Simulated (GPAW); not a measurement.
# AgBr (Fm-3m) in GPAW: settings compared

Aim: see how the results for AgBr move with the level of theory and the settings. Levels: LDA, PBEsol, PBEsol+U. Tasks: dielectric tensor, band structure.

Everything below comes from runs of GPAW 26.7.0. Logs are shortened: lines on timing, memory, paths and dates and some standing lists are left out, and cuts for length are marked. The log counts tension as positive stress, the text compression.

**Experimental background.**

A printed reference work, monograph reports, for a bulk crystal of AgBr: high-frequency dielectric constant 4.62.

The runs below are set against these values where they give the same quantity.

## 1. The crystal as given

The structure is cubic, space group Fm-3m (No. 225). The conventional cell has a = 5.740 Å, b = 5.740 Å, c = 5.740 Å, α = 90.00°, β = 90.00°, γ = 90.00°. Ag (site symmetry m-3m) has 6 Br at 2.87 Å as nearest neighbours. Around Br (site symmetry m-3m) lie 6 Ag at 2.87 Å.

## 2. Dielectric tensor, LDA

Contents of run.py:

```python
import numpy as np
from ase import Atoms
from ase.dft.bandgap import bandgap
from ase.io import write
from gpaw import GPAW, PW
from gpaw.response.df import DielectricFunction

atoms = Atoms(['Ag', 'Br'],
              cell=[[0.0, 2.87015, 2.87015],
                    [2.87015, 0.0, 2.87015],
                    [2.87015, 2.87015, 0.0]],
              scaled_positions=[[0.0, 0.0, 0.0],
                                [0.5, 0.5, 0.5]],
              pbc=True)

calc = GPAW(mode=PW(450),
            xc='LDA',
            kpts={'size': (7, 7, 7), 'gamma': True},
            occupations={'name': 'fermi-dirac', 'width': 0.001},
            nbands=23,
            convergence={'density': 1e-06},
            maxiter=150,
            txt='gpaw.txt')
atoms.calc = calc
energy = atoms.get_potential_energy()
calc.write('gs.gpw')
write('result.traj', atoms)
print(f'Energy: {energy:.6f} eV')
print('Fermi level:', round(calc.get_fermi_level(), 4), 'eV')
print(f'Gap: {bandgap(calc)[0]:.4f} eV, direct: {bandgap(calc, direct=True)[0]:.4f} eV')

for size in [(14, 14, 14), (20, 20, 20)]:
    name = 'x'.join(str(n) for n in size)
    dense = calc.fixed_density(kpts={'size': size, 'gamma': True},
                               nbands=38, convergence={'bands': 32, 'eigenstates': 1e-7},
                               update_fermi_level=True, txt=f'dense-{name}.txt')
    dense.write(f'{name}.gpw', mode='all')
    df = DielectricFunction(f'{name}.gpw', frequencies=np.array([0.0]), hilbert=False, eta=0.001,
                            ecut=80, nbands=32, intraband=False, txt=f'df-{name}.txt')
    for xc in ['RPA', 'Bootstrap', 'ALDA']:
        for direction in ['x', 'y', 'z', [0, 1, 1], [1, 0, 1], [1, 1, 0]]:
            e0, e = df.get_macroscopic_dielectric_constant(xc=xc, direction=direction)
            print(f'{name} {xc} {direction}: {e0:.4f} without, {e:.4f} with local fields')
```

Potentials or basis: the program's PAW data sets (release 1.2.1) made for this functional, pw.

Command:

```bash
$ OMP_NUM_THREADS=1 python run.py
```

gpaw.txt:

```text
__  _  _
 | _ |_)|_||  |
 |__||  | ||/\| - 26.7.0

Input parameters:
  mode=PW(ecut=450.00000000000006),
  convergence={'density': 1e-06},
  kpts=MonkhorstPack(size=(7, 7, 7), gamma=True),
  maxiter=150,
  nbands=23,
  occupations=Occupations(name='fermi-dirac', width=0.001),
  xc=XC(name='LDA')

Diagonalizing LCAO Hamiltonian
Converting LCAO to pw mode

                Br

       Ag

Atoms  # Å, Bohr magnetons
|   | symbol |        x |        y |        z |    initial magnetic moments |
|---|--------|----------|----------|----------|-----------------------------|
| 0 |     Ag | 0.000000 | 0.000000 | 0.000000 | ( 0.0000,  0.0000,  0.0000) |
| 1 |     Br | 2.870150 | 2.870150 | 2.870150 | ( 0.0000,  0.0000,  0.0000) |

Unit cell  # Å
| periodic |        x |        y |        z |  lengths |    angles |
|----------|----------|----------|----------|----------|-----------|
|      yes | 0.000000 | 2.870150 | 2.870150 | 4.059005 | 60.000000 |
|      yes | 2.870150 | 0.000000 | 2.870150 | 4.059005 | 60.000000 |
|      yes | 2.870150 | 2.870150 | 0.000000 | 4.059005 | 60.000000 |

Number of symmetries: 48
Symmetry operations  # r_c * U_cc + t_c -> r_c
|    | kind |            matrix            |
|----|------|------------------------------|
|  0 |  σ   |  1, 0, 0,  1, 0,-1,  1,-1, 0 |
|  1 |  C2  |  1, 0, 0,  1,-1, 0,  1, 0,-1 |
|  2 |  E   |  1, 0, 0,  0, 1, 0,  0, 0, 1 |
|  3 |  σ   |  1, 0, 0,  0, 0, 1,  0, 1, 0 |
|  4 |  C4  |  1, 0,-1,  1, 0, 0,  1,-1, 0 |
|  5 |  S6  |  1, 0,-1,  1,-1, 0,  1, 0, 0 |
|  6 |  σ   |  1, 0,-1,  0, 1,-1,  0, 0,-1 |
|  7 |  C3  |  1, 0,-1,  0, 0,-1,  0, 1,-1 |
|  8 |  S6  |  1,-1, 0,  1, 0, 0,  1, 0,-1 |
|  9 |  C4  |  1,-1, 0,  1, 0,-1,  1, 0, 0 |
| 10 |  C3  |  1,-1, 0,  0,-1, 1,  0,-1, 0 |
| 11 |  σ   |  1,-1, 0,  0,-1, 0,  0,-1, 1 |
| 12 |  σ   |  0, 1, 0,  1, 0, 0,  0, 0, 1 |
| 13 |  C4  |  0, 1, 0,  0, 1,-1, -1, 1, 0 |
| 14 |  C3  |  0, 1, 0,  0, 0, 1,  1, 0, 0 |
| 15 |  S6  |  0, 1, 0, -1, 1, 0,  0, 1,-1 |
| 16 |  C2  |  0, 1,-1,  1, 0,-1,  0, 0,-1 |
| 17 |  σ   |  0, 1,-1,  0, 1, 0, -1, 1, 0 |
| 18 |  S4  |  0, 1,-1,  0, 0,-1,  1, 0,-1 |
| 19 |  C4  |  0, 1,-1, -1, 1, 0,  0, 1, 0 |
| 20 |  C3  |  0, 0, 1,  1, 0, 0,  0, 1, 0 |
| 21 |  σ   |  0, 0, 1,  0, 1, 0,  1, 0, 0 |
| 22 |  S6  |  0, 0, 1,  0,-1, 1, -1, 0, 1 |
| 23 |  C4  |  0, 0, 1, -1, 0, 1,  0,-1, 1 |
| 24 |  S4  |  0, 0,-1,  1, 0,-1,  0, 1,-1 |
| 25 |  C3  |  0, 0,-1,  0, 1,-1,  1, 0,-1 |
| 26 |  C2  |  0, 0,-1,  0,-1, 0, -1, 0, 0 |
| 27 |  S6  |  0, 0,-1, -1, 0, 0,  0,-1, 0 |
| 28 |  S4  |  0,-1, 1,  1,-1, 0,  0,-1, 0 |
| 29 |  C4  |  0,-1, 1,  0, 0, 1, -1, 0, 1 |
| 30 |  C2  |  0,-1, 1,  0,-1, 0,  1,-1, 0 |
| 31 |  σ   |  0,-1, 1, -1, 0, 1,  0, 0, 1 |
| 32 |  C3  |  0,-1, 0,  1,-1, 0,  0,-1, 1 |
| 33 |  S6  |  0,-1, 0,  0, 0,-1, -1, 0, 0 |
| 34 |  S4  |  0,-1, 0,  0,-1, 1,  1,-1, 0 |
| 35 |  C2  |  0,-1, 0, -1, 0, 0,  0, 0,-1 |
| 36 |  C2  | -1, 1, 0,  0, 1, 0,  0, 1,-1 |
| 37 |  S6  | -1, 1, 0,  0, 1,-1,  0, 1, 0 |
| 38 |  S4  | -1, 1, 0, -1, 0, 1, -1, 0, 0 |
| 39 |  C3  | -1, 1, 0, -1, 0, 0, -1, 0, 1 |
| 40 |  S6  | -1, 0, 1,  0, 0, 1,  0,-1, 1 |
| 41 |  C2  | -1, 0, 1,  0,-1, 1,  0, 0, 1 |
| 42 |  C3  | -1, 0, 1, -1, 1, 0, -1, 0, 0 |
| 43 |  S4  | -1, 0, 1, -1, 0, 0, -1, 1, 0 |
| 44 |  C2  | -1, 0, 0,  0, 0,-1,  0,-1, 0 |
| 45 |  i   | -1, 0, 0,  0,-1, 0,  0, 0,-1 |
| 46 |  σ   | -1, 0, 0, -1, 1, 0, -1, 0, 1 |
| 47 |  C2  | -1, 0, 0, -1, 0, 1, -1, 1, 0 |

BZ-sampling:
  Number of BZ points: 343
  Number of IBZ points: 20

  Monkhorst-Pack size: [7, 7, 7]
  Monkhorst-Pack shift: [0, 0, 0]

K-points  # in reciprocal-cell coordinates
|     |                                coordinates |     weight |
|-----|--------------------------------------------|------------|
|   0 | (  0.00000000,   0.00000000,   0.00000000) | 0.00291545 |
|   1 | (  0.14285714,   0.14285714,   0.00000000) | 0.01749271 |
|   2 | (  0.14285714,   0.14285714,   0.14285714) | 0.02332362 |
|   3 | (  0.28571429,   0.14285714,   0.14285714) | 0.03498542 |
|   4 | (  0.28571429,   0.28571429,   0.00000000) | 0.01749271 |
|   5 | (  0.28571429,   0.28571429,   0.14285714) | 0.06997085 |
|   6 | (  0.28571429,   0.28571429,   0.28571429) | 0.02332362 |
|   7 | (  0.42857143,  -0.28571429,  -0.28571429) | 0.03498542 |
|   8 | (  0.42857143,   0.28571429,  -0.42857143) | 0.13994169 |
|   9 | (  0.42857143,   0.28571429,  -0.28571429) | 0.06997085 |
| ... |                                            |            |
|  19 | (  0.42857143,   0.42857143,   0.42857143) | 0.02332362 |

Plane wave coefficients: 1032
Cutoff: 450.00000000000006 eV

Spin-components: 1 (collinear spins)
Bands:           23
Projectors:      11
Spin-degeneracy: 2
Datatype:        complex128

Parallelization:
  kpt:    1
  domain: 1
  band:   1

Density:
  Valence electrons: 24.0
  Components: 1
  Grid points: [20 20 20]
  Charge: 0.0  # |e|

Potential:
  Grid points: [20 20 20]

species:
  Ag:
    name:    Silver
    Z:       47.0
    valence: 17
    core:    30
    charge:  0.0  # [|e|]
    compensation charges:
      type: gauss
      rc: 0.40  # [Å]
      lmax: 2
    cutoffs:
      filter: 2.35  # [Å]
      core: 2.19  # [Å]
    projectors
    | kind |    occ | energy [eV] | rcut [Å] |
    |------|--------|-------------|----------|
    |   5s |  1.000 |      -4.708 |    1.286 |
    |   4p |  6.000 |     -58.678 |    1.328 |
    |   5p |  0.000 |      -0.844 |    1.328 |
    |   4d | 10.000 |      -7.664 |    1.180 |
    |    s |        |      22.503 |    1.286 |
    |    d |        |      19.547 |    1.180 |

    Using partial waves for Ag as LCAO basis

  Br:
    name:    Bromine
    Z:       35.0
    valence: 7
    core:    28
    charge:  0.0  # [|e|]
    compensation charges:
      type: gauss
      rc: 0.35  # [Å]
      lmax: 2
    cutoffs:
      filter: 1.98  # [Å]
      core: 2.38  # [Å]
    projectors
    | kind |    occ | energy [eV] | rcut [Å] |
    |------|--------|-------------|----------|
    |   4s |  2.000 |     -20.306 |    1.111 |
    |   4p |  5.000 |      -8.003 |    1.111 |
    |    s |        |       6.906 |    1.111 |
    |    p |        |      19.208 |    1.111 |
    |    d |        |       0.000 |    1.111 |

    Using partial waves for Br as LCAO basis

Reference energy: -215277.076642  # eV

eigensolver:
  PPCG
  Converge bands: occupied
  niter=2

density mixing:
  MSR1-Mixer
  Pratt-step length: 0.05
  Maximum mixing coefficient: 0.75
  Old densities: 10
  SVD Regularization: 0.005
  Good broyden scale: 1.0
  Trust region scale: 1.0
  Backstep threshold: 4.0
  History deletion threshold: 6.0
  Fourier metric: weight=20.0, sigma=0.015

occupation numbers:
  Fermi-Dirac:
    width: 0.0010  # eV

poisson solver:
  ecut: 3600.0000000000005  # eV

xc functional:
  name: None

convergence criteria:
- Maximum integral of absolute [dens]ity change: 1e-06 electrons / valence electron
- Maximum [total energy] change in last 3 cyles: 0.0005 eV / valence electron
- Maximum integral of absolute [eigenst]ate change: 4e-08 eV^2 / valence electron
maximum number of iterations: 150

SCF iterations
|iter     | |      energy | eigst |  dens |
|---------|-|-------------|-------|-------|
|iter:   1| |   -6.557894 | -0.81 |       |
|iter:   2| |   -6.534427 | -3.18 | -1.64 |
|iter:   3| |   -6.460008 | -2.75 | -1.69 |
|iter:   4| |   -6.457567 | -4.31 | -2.08 |
|iter:   5| |   -6.457013c| -4.84 | -2.46 |
|iter:   6| |   -6.457019c| -6.53 | -3.35 |
|iter:   7| |   -6.457019c| -7.64c| -3.85 |
|iter:   8| |   -6.457019c| -8.36c| -5.29 |
|iter:   9| |   -6.457019c| -9.42c| -5.71 |
|iter:  10| |   -6.457019c|-10.38c| -6.86c|

Converged in 10 steps
Energy contributions relative to reference atoms: (reference = -215277.076642)

Energy contributions:
  Kinetic:           5.709856
  Coulomb:          -5.823356
  Zero:              0.001880
  External:          0.000000
  Xc:               -6.345399
  Entropy:          -0.000000
  Spinorbit:         0.000000
  ----------------------------
  Free energy:      -6.457019
  Extrapolated:     -6.457019

dipole moment: (-17.674139, -17.674139, -17.674139)  # |e|*Ang

Fermi level: 4.125
Eigenvalues  # (at kpt = [0.000, 0.000, 0.000])
| band index |      eig [eV] | occ [0-2] |
|------------|---------------|-----------|
|          0 |       -49.736 |     2.000 |
|        ... |               |           |
|          4 |         0.991 |     2.000 |
|          5 |         0.991 |     2.000 |
|          6 |         0.992 |     2.000 |
|          7 |         0.992 |     2.000 |
|          8 |         0.992 |     2.000 |
|          9 |         1.892 |     2.000 |
[... 8 lines left out ...]
|         18 |        15.416 |     0.000 |
|         19 |        15.416 |     0.000 |
|        ... |               |           |
|         22 |        21.056 |     0.000 |

Gap: 0.440 eV
Transition (v -> c):
  (s=0, k=19, n=11, [0.43, 0.43, 0.43]) -> (s=0, k=0, n=12, [0.00, 0.00, 0.00])
Direct/indirect transitions are different
Direct gap: 2.321 eV
Transition at: (s=0, k=0, n=11, [0.00, 0.00, 0.00])
# Writing to gs.gpw (mode='')
```

Run time: 4.8 min. Hardware: 1 thread of Arm Neoverse V1, shared host; peak memory 1.1 GiB.

Results:

```yaml
Free_energy: -6.4570 eV
Band_gap_on_the_k_mesh: 0.44 eV, indirect (least direct gap 2.32 eV)
Electronic_dielectric_tensor_diagonal: 6.23
```

Electronic dielectric tensor:
```
6.23 0.00 0.00
0.00 6.23 0.00
0.00 0.00 6.23
```

Caveat: the gap is small at this level, which inflates the dielectric constant; the long-wavelength limit can be off by several per cent where d states take part.

(Continued in part 2 of 3.)
